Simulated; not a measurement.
**TaC: what the smearing changes**

Aim: hold TaC and all else fixed and vary the smearing, to see how far energy and properties move.

Method: DFT, PBE, all-electron LAPW, scalar-relativistic.

### 1 Starting point

Symmetry: Fm-3m, No. 225, cubic system. Conventional cell: a = 4.454 Å, b = 4.454 Å, c = 4.454 Å, α = 90.00°, β = 90.00°, γ = 90.00°. Ta (site symmetry m-3m) has 6 C at 2.23 Å as nearest neighbours. C (site symmetry m-3m) has 6 Ta at 2.23 Å as nearest neighbours.

As a file:

```cif
data_structure
_symmetry_space_group_name_H-M 'P 1'
_symmetry_Int_Tables_number 1
_cell_length_a 3.1495
_cell_length_b 3.1495
_cell_length_c 3.1495
_cell_angle_alpha 60.000
_cell_angle_beta 60.000
_cell_angle_gamma 60.000
_cell_volume 22.09
loop_
_atom_site_label
_atom_site_type_symbol
_atom_site_fract_x
_atom_site_fract_y
_atom_site_fract_z
_atom_site_occupancy
Ta1 Ta 0.00000 0.00000 0.00000 1
C1 C 0.50000 0.50000 0.50000 1
```

The cell comes from a crystallographic database entry that wasn't checked; take it as a given geometry, which may be far from equilibrium.

Atoms are numbered in the order of the input: Ta1, C2.

### 2 With cold smearing of 0.15 eV

The input, input.yaml:

```yaml
crystal:
  lattice:
    - [0.0, 2.227, 2.227]
    - [2.227, 0.0, 2.227]
    - [2.227, 2.227, 0.0]
  atoms:
    - { symbol: Ta, position: [0.0, 0.0, 0.0] }
    - { symbol: C, position: [0.5, 0.5, 0.5] }
kpoints:
  mp_grid: { grid: [16, 16, 16] }
scf:
  occupations: { method: cold, width: 0.15 }
hamiltonian:
  xc: pbe
  pseudopotentials: { kind: all_electron, lapw: { basis_error: 0.001 } }
output:
  forces: true
  stress: true
  eigenvalues: true
```

Standard output, cut to the lines that bear on the results:

```text
LAPW: plane waves up to 9.289 Å⁻¹, error target 1.0e-3 eV per atom; small_component_spin mean_spin; C in spheres of 0.914 Å, 6 of its electrons in bands, Dirac shells []; Ta in spheres of 1.313 Å, 43 of its electrons in bands, Dirac shells []
[...]
Pseudopotentials: kind: all_electron
Pseudopotential: Ta, LAPW, valence charge 43, Koelling and Harmon's equation, gaussian nucleus
Pseudopotential: C, LAPW, valence charge 6, Koelling and Harmon's equation, gaussian nucleus
Functional definition: PBE
[...]
Crystal: 2 atoms, lattice volume = 22.090 Å³
Basis set: ecut = 328.76934472486687 eV, 307 PW (Γ), exchange–correlation at level 2
Bands: 30, of which v1, the nominal top of the filled ones, is band 25 counted from 1 (24 counted from 0)
Symmetry: 48 space group operations
Space group: Fm-3m (ITA 225), of the structure as read, at distance tolerance 2.8e-5 Å
k-points: 145 of 4096
[...]
SCF iter   1: F=—  HF=-425609.214188 eV  |F-HF|=—  |Δ(HF+E_count)|=         —  Δρ=1.39e-1  dr2=5.54e0  ethr=1.13e-2  ⟨swp⟩=2.0  Hψ=26216  notcnv=0
[...]
the basis was enlarged: its passes take 260.5 KiB over the memory plan, 1 of 1 planned eigensolver slots
[...]
SCF iter  10: F=-425607.153990 eV  HF=-425607.153990 eV  |F-HF|=8.15e-9  |Δ(HF+E_count)|=   5.96e-8  S|Δr|=    0.00e0  Δρ=9.50e-6  dr2=1.78e-8  ethr=8.67e-10  ⟨swp⟩=2.7  Hψ=13028  notcnv=0
[...]
SCF converged after 10 iterations
Stability not checked: this state was not tested for a lower state beside it, because cold or Methfessel-Paxton smearing, or corrected tetrahedra, fill the levels in a way that the test cannot read (fill_not_monotonic; see scf.lower_state_search)
Free energy (F): -425607.153990 eV
[...]
E sigma→0 (E₀):  -425607.155061 eV
Entropy (-TS):   0.003210 eV (1.605 meV/atom)
Fermi energy:    25.104918 eV
[...]
--- Forces (eV/Å), atoms counted from 1 ---
  atom   1  Ta    -0.00000000     0.00000000     0.00000000
  atom   2  C      0.00000000     0.00000000     0.00000000
[...]
--- Stress (GPa, compression-positive) ---
        4.743824      -0.000000      -0.000000
       -0.000000       4.743824       0.000000
       -0.000000       0.000000       4.743824
  P = ⅓ Tr σ = 4.7438 GPa (47.438 kbar)
--- Band table (eV; the first three rows and the last of 145) ---
[...]
```

Wall time 33 s (1 thread, shared host).

In short: pressure 4.74 GPa; no gap.

### 3 With Gaussian smearing of 0.05 eV

Edit input.yaml of step 2 so:

```diff
@@ -11,3 +11,3 @@
 scf:
-  occupations: { method: cold, width: 0.15 }
+  occupations: { method: gaussian, width: 0.05 }
 hamiltonian:
```

Standard output, cut to the lines that bear on the results:

```text
LAPW: plane waves up to 9.289 Å⁻¹, error target 1.0e-3 eV per atom; small_component_spin mean_spin; C in spheres of 0.914 Å, 6 of its electrons in bands, Dirac shells []; Ta in spheres of 1.313 Å, 43 of its electrons in bands, Dirac shells []
[...]
[... 4 set-up lines as earlier in the session ...]
[...]
Crystal: 2 atoms, lattice volume = 22.090 Å³
Basis set: ecut = 328.76934472486687 eV, 307 PW (Γ), exchange–correlation at level 2
Bands: 30, of which v1, the nominal top of the filled ones, is band 25 counted from 1 (24 counted from 0)
[... 2 set-up lines as earlier in the session ...]
k-points: 145 of 4096
[...]
SCF iter   1: F=—  HF=-425609.214213 eV  |F-HF|=—  |Δ(HF+E_count)|=         —  Δρ=1.39e-1  dr2=5.55e0  ethr=1.13e-2  ⟨swp⟩=2.0  Hψ=26210  notcnv=0
[...]
the basis was enlarged: its passes take 260.5 KiB over the memory plan, 1 of 1 planned eigensolver slots
[...]
SCF iter  10: F=-425607.155379 eV  HF=-425607.155379 eV  |F-HF|=6.75e-9  |Δ(HF+E_count)|=   5.35e-8  Δρ=9.36e-6  dr2=1.72e-8  ethr=8.49e-10  ⟨swp⟩=2.7  Hψ=13018  notcnv=0
[...]
SCF converged after 10 iterations
Free energy (F): -425607.155379 eV
[...]
E sigma→0 (E₀):  -425607.155160 eV
Entropy (-TS):   -0.000439 eV (-0.220 meV/atom)
Fermi energy:    25.120379 eV
[...]
--- Forces (eV/Å), atoms counted from 1 ---
  atom   1  Ta    -0.00000000     0.00000000    -0.00000000
  atom   2  C      0.00000000    -0.00000000     0.00000000
[...]
--- Stress (GPa, compression-positive) ---
        4.746358      -0.000000       0.000000
       -0.000000       4.746358      -0.000000
        0.000000      -0.000000       4.746358
  P = ⅓ Tr σ = 4.7464 GPa (47.464 kbar)
--- Band table (eV; the first three rows and the last of 145) ---
[...]
```

Wall time 33 s (1 thread, shared host).

Read from it: pressure 4.75 GPa; no gap.

### 4 With Gaussian smearing of 0.2 eV

Edit input.yaml of step 3 so:

```diff
@@ -11,3 +11,3 @@
 scf:
-  occupations: { method: gaussian, width: 0.05 }
+  occupations: { method: gaussian, width: 0.2 }
 hamiltonian:
```

Standard output, cut to the lines that bear on the results:

```text
LAPW: plane waves up to 9.289 Å⁻¹, error target 1.0e-3 eV per atom; small_component_spin mean_spin; C in spheres of 0.914 Å, 6 of its electrons in bands, Dirac shells []; Ta in spheres of 1.313 Å, 43 of its electrons in bands, Dirac shells []
[...]
[... 4 set-up lines as earlier in the session ...]
[...]
Crystal: 2 atoms, lattice volume = 22.090 Å³
Basis set: ecut = 328.76934472486687 eV, 307 PW (Γ), exchange–correlation at level 2
Bands: 30, of which v1, the nominal top of the filled ones, is band 25 counted from 1 (24 counted from 0)
[... 2 set-up lines as earlier in the session ...]
k-points: 145 of 4096
[...]
SCF iter   1: F=—  HF=-425609.220157 eV  |F-HF|=—  |Δ(HF+E_count)|=         —  Δρ=1.39e-1  dr2=5.55e0  ethr=1.13e-2  ⟨swp⟩=2.0  Hψ=26214  notcnv=0
[...]
the basis was enlarged: its passes take 260.5 KiB over the memory plan, 1 of 1 planned eigensolver slots
[...]
SCF iter  10: F=-425607.158844 eV  HF=-425607.158844 eV  |F-HF|=7.97e-9  |Δ(HF+E_count)|=   5.86e-8  Δρ=9.50e-6  dr2=1.80e-8  ethr=8.72e-10  ⟨swp⟩=2.7  Hψ=13052  notcnv=0
[...]
SCF converged after 10 iterations
Free energy (F): -425607.158844 eV
[...]
E sigma→0 (E₀):  -425607.154374 eV
Entropy (-TS):   -0.008939 eV (-4.470 meV/atom)
Fermi energy:    25.152442 eV
[...]
--- Forces (eV/Å), atoms counted from 1 ---
  atom   1  Ta    -0.00000000    -0.00000000     0.00000000
  atom   2  C      0.00000000    -0.00000000     0.00000000
[...]
--- Stress (GPa, compression-positive) ---
        4.783500      -0.000000       0.000000
       -0.000000       4.783500       0.000000
        0.000000       0.000000       4.783500
  P = ⅓ Tr σ = 4.7835 GPa (47.835 kbar)
--- Band table (eV; the first three rows and the last of 145) ---
[...]
```

Run time: 33 s. Hardware: 1 thread, shared host.

Result: pressure 4.78 GPa; no gap.

### 5 With Fermi–Dirac smearing of 0.15 eV

Edit input.yaml of step 4 so:

```diff
@@ -11,3 +11,3 @@
 scf:
-  occupations: { method: gaussian, width: 0.2 }
+  occupations: { method: fermi_dirac, width: 0.15 }
 hamiltonian:
```

Standard output, cut to the lines that bear on the results:

```text
LAPW: plane waves up to 9.289 Å⁻¹, error target 1.0e-3 eV per atom; small_component_spin mean_spin; C in spheres of 0.914 Å, 6 of its electrons in bands, Dirac shells []; Ta in spheres of 1.313 Å, 43 of its electrons in bands, Dirac shells []
[...]
[... 4 set-up lines as earlier in the session ...]
[...]
Crystal: 2 atoms, lattice volume = 22.090 Å³
Basis set: ecut = 328.76934472486687 eV, 307 PW (Γ), exchange–correlation at level 2
Bands: 30, of which v1, the nominal top of the filled ones, is band 25 counted from 1 (24 counted from 0)
[... 2 set-up lines as earlier in the session ...]
k-points: 145 of 4096
[...]
SCF iter   1: F=—  HF=-425609.235260 eV  |F-HF|=—  |Δ(HF+E_count)|=         —  Δρ=1.39e-1  dr2=5.54e0  ethr=1.13e-2  ⟨swp⟩=2.0  Hψ=26218  notcnv=0
[...]
the basis was enlarged: its passes take 260.5 KiB over the memory plan, 1 of 1 planned eigensolver slots
[...]
SCF iter  10: F=-425607.174298 eV  HF=-425607.174298 eV  |F-HF|=8.27e-9  |Δ(HF+E_count)|=   5.73e-8  Δρ=9.49e-6  dr2=1.81e-8  ethr=8.75e-10  ⟨swp⟩=2.7  Hψ=13134  notcnv=0
[...]
SCF converged after 10 iterations
Free energy (F): -425607.174298 eV
[...]
E sigma→0 (E₀):  -425607.151940 eV
Entropy (-TS):   -0.044715 eV (-22.358 meV/atom)
Fermi energy:    25.154200 eV
[...]
--- Forces (eV/Å), atoms counted from 1 ---
  atom   1  Ta    -0.00000000    -0.00000000     0.00000000
  atom   2  C      0.00000000    -0.00000000     0.00000000
[...]
--- Stress (GPa, compression-positive) ---
        4.942695      -0.000000      -0.000000
       -0.000000       4.942695       0.000000
       -0.000000       0.000000       4.942695
  P = ⅓ Tr σ = 4.9427 GPa (49.427 kbar)
--- Band table (eV; the first three rows and the last of 145) ---
[...]
```

It took 33 s on 1 thread, shared host.

Result: pressure 4.94 GPa; no gap.

### 6 With tetrahedron filling

Edit input.yaml of step 5 so:

```diff
@@ -11,3 +11,3 @@
 scf:
-  occupations: { method: fermi_dirac, width: 0.15 }
+  occupations: { method: tetrahedron }
 hamiltonian:
```

Standard output, cut to the lines that bear on the results:

```text
Warning: output.forces, output.stress, relax.cell or npt_langevin: where a Kohn–Sham band that disperses or a degenerate level is filled in part under the method tetrahedron, the forces or the stress that this run publishes need not agree with its energy (scf.occupations.method in the [...]
LAPW: plane waves up to 9.289 Å⁻¹, error target 1.0e-3 eV per atom; small_component_spin mean_spin; C in spheres of 0.914 Å, 6 of its electrons in bands, Dirac shells []; Ta in spheres of 1.313 Å, 43 of its electrons in bands, Dirac shells []
[...]
[... 4 set-up lines as earlier in the session ...]
[...]
davidson cushion auto → on  (no smearing: the cushion is to keep the highest requested band from converging to the state above it; pin scf.eigensolver.cushion to override)
Crystal: 2 atoms, lattice volume = 22.090 Å³
[...]
the basis was enlarged: its passes take 260.5 KiB over the memory plan, 1 of 1 planned eigensolver slots
[...]
SCF iter  10: F=-425607.149410 eV  HF=-425607.149410 eV  |F-HF|=8.21e-9  |Δ(HF+E_count)|=   6.45e-7  Δρ=9.62e-6  dr2=1.88e-8  ethr=8.62e-10  ⟨swp⟩=2.7  Hψ=14135  notcnv=0
[...]
SCF converged after 10 iterations
Stability not checked: this state was not tested for a lower state beside it, because cold or Methfessel-Paxton smearing, or corrected tetrahedra, fill the levels in a way that the test cannot read (fill_not_monotonic; see scf.lower_state_search)
Free energy (F): -425607.149410 eV
[...]
E sigma→0 (E₀):  -425607.149410 eV
Entropy (-TS):   -0.000019 eV (-0.010 meV/atom)
Fermi energy:    25.181985 eV
[...]
--- Forces (eV/Å), atoms counted from 1 ---
  atom   1  Ta     0.00000000    -0.00000000    -0.00000000
  atom   2  C      0.00000000    -0.00000000    -0.00000000
[...]
--- Stress (GPa, compression-positive) ---
        4.774763      -0.000000      -0.000000
       -0.000000       4.774763       0.000000
       -0.000000       0.000000       4.774763
  P = ⅓ Tr σ = 4.7748 GPa (47.748 kbar)
--- Band table (eV; the first three rows and the last of 145) ---
[...]
```

It took 31 s on 1 thread, shared host.

### 7 All runs together

| smearing | energy from the first row (meV/atom) | SCF cycles, all passes | time |
| --- | --- | --- | --- |
| cold smearing of 0.15 eV | 0.00 | 10 | 33 s |
| Gaussian smearing of 0.05 eV | -0.05 | 10 | 33 s |
| Gaussian smearing of 0.2 eV | 0.34 | 10 | 33 s |
| Fermi–Dirac smearing of 0.15 eV | 1.56 | 10 | 33 s |
| tetrahedron filling | 2.83 | 10 | 31 s |

Energies are those extrapolated to zero smearing.

### 8 Results

| quantity | value |
| --- | --- |
| largest change of energy from «cold smearing of 0.15 eV» (zero smearing) | 2.8 meV/atom (tetrahedron filling) |
| pressure, lowest to highest (LAPW) | 4.74 to 4.94 GPa |

In words: Across the runs the energy spans 2.9 meV/atom. The pressure spans 0.20 GPa (LAPW, the tetrahedron run left out, since its derivatives are unreliable). Spin-orbit coupling is left out, though the cell holds Ta; in elements this heavy it can shift bands and gaps by tenths of an eV.
